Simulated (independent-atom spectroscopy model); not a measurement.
## Electron backscattering and penetration of K₂Ag₄S₃

Material: K₂Ag₄S₃, density 4.876 g/cm³ (from a DFT-relaxed cell). Monte Carlo simulation with 6000 electron tracks, free-atom Dirac elastic cross sections and the Joy-Luo stopping power; no straggling, secondaries or channelling.

Input settings:

```yaml
task: "sem"
elements: ["K", "Ag", "S"]
counts: [2, 4, 3]
density: 4.876   # g/cm^3
beam_energy: [2, 5, 20]   # keV
tilt: 0   # deg
```

Beam tilt 0° from the normal.

```
beam (keV)  backscatter coefficient  mean exit energy / beam energy  depth holding 99 % of tracks (nm)  median deposition depth (nm)  radius holding 90 % of exits (nm)
         2                     0.33                            0.70                                 56                            16                                 25
         5                     0.33                            0.70                                210                            64                                110
        20                     0.34                            0.71                               1800                           570                               1000
```

Run: 0.62 s of CPU time on 1 thread of Intel(R) Xeon(R) Processor @ 2.60GHz (shared host), peak memory 0.87 GiB.
